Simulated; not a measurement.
Calculated with an electronic-structure code: ScCuO$_{2}$, relaxation

Input:

```yaml
crystal:
  lattice:
    - [1.59866161, 0.92298284, 5.66412942]
    - [-3.19732322, 1.84596568, 11.32825884]
    - [0.0, -1.84597563, 5.66412942]
  atoms:
    - { symbol: Sc, position: [0.5, 0.25, 0.5] }
    - { symbol: Sc, position: [0.5, 0.75, 0.5] }
    - { symbol: O, position: [0.1052, 0.0526, 0.1052] }
    - { symbol: O, position: [0.1052, 0.5526, 0.1052] }
    - { symbol: O, position: [0.8948, 0.4474, 0.8948] }
    - { symbol: O, position: [0.8948, 0.9474, 0.8948] }
    - { symbol: Cu, position: [0.0, 0.0, 0.0] }
    - { symbol: Cu, position: [0.0, 0.5, 0.0] }
kpoints:
  mp_grid: { grid: [7, 4, 7], shift: [0, 0, 0] }
magnetization:
  spin_polarized: true
scf:
  occupations: { method: fermi_dirac }
  lower_state_search: "off"
hamiltonian:
  pseudopotentials: { kind: paw }
  xc: r2scan
  hubbard:
    projectors: all-electron-ortho-atomic
    sites: [{ species: Cu, l: d, u: 2.67, j: 0.86 }]
basis:
  ecutwfc: 500
  fft_grid_basis: typed
relax:
  max_steps: 80
  cell: { p_target: 0.0 }
output:
  forces: true
  stress: true
  eigenvalues: true
  bader: true
  populations: true
  elf: true
  write_potential: true
  volumetric_format: npy
  dos:
    e_range: [-12, 8]
    de: 0.05
    projected: { site_lists: { Cu: [Cu], O: [O], Sc: [Sc] } }
checkpoint:
  read: saved_state
```

The command:

```bash
dft run input.yaml --threads 2 --pin off --max-ram 4096MiB --backend cpu --events-out ev --progress --plain --runs-dir out
```

Origin of the cell: a database entry, scaled a little.

The smearing width isn't typed, so it takes its default of 0.1 eV.

The saved state is a converged single point of the same cell.

Steps («new basis» is an SCF on plane waves selected anew at the same cell):

```tsv
step	ΔF (meV/atom)	max force component (eV/Å)	P (GPa)	volume (Å³)	SCF iterations	step was
1	0.0	1.035	2.54	100.29	7	accepted
2	-6.4	0.360	1.45	101.49	7	accepted
3	-9.7	0.106	0.35	101.83	7	accepted
4	-10.1	0.000	0.04	101.86	6	accepted
5	-10.1	0.001	-0.01	101.90	5	accepted
6	-10.2	0.000	-0.01	101.90	7	new basis
```

Before:

Space group R-3m (No. 166); the run's cell has a = 5.957 Å, b = 11.915 Å, c = 5.957 Å, α = 31.13°, β = 31.13°, γ = 31.13°. Shortest distances: Cu–O 1.79 Å, O–Sc 2.12 Å, O–O 2.79 Å, Sc–Sc 3.20 Å, Cu–Cu 3.20 Å, Cu–Sc 3.38 Å.

The relaxed structure.

Space group R-3m (No. 166); the run's cell has a = 5.996 Å, b = 11.992 Å, c = 5.996 Å, α = 31.07°, β = 31.07°, γ = 31.07°. Shortest distances: Cu–O 1.83 Å, O–Sc 2.12 Å, O–O 2.75 Å, Sc–Sc 3.21 Å, Cu–Cu 3.21 Å, Cu–Sc 3.40 Å.

```yaml
crystal:
  lattice:
    - [1.60601, 0.92724, 5.70208]
    - [-3.21206, 1.85448, 11.40418]
    - [-0.00001, -1.85447, 5.70208]
  atoms:
    - { symbol: Sc, position: [0.50000, 0.25000, 0.50000] }
    - { symbol: Sc, position: [0.50000, 0.75000, 0.50000] }
    - { symbol: O, position: [0.10715, 0.05358, 0.10715] }
    - { symbol: O, position: [0.10715, 0.55358, 0.10715] }
    - { symbol: O, position: [0.89285, 0.44642, 0.89285] }
    - { symbol: O, position: [0.89285, 0.94642, 0.89285] }
    - { symbol: Cu, position: [0.00000, 0.00000, 0.00000] }
    - { symbol: Cu, position: [0.00000, 0.50000, 0.00000] }
```

- Free energy lowered by: 10.2 meV/atom
- Volume change: 1.60 %
- Final pressure: -0.01 GPa
- Relaxation steps listed: 6

Caveats: spin is on but no moment was typed; the relaxation held the start's symmetry, so the end may be a saddle point.

The run took 3.8 min on 2 threads of Arm Neoverse V1, on a shared host, peak memory 2 GiB, from a saved density.
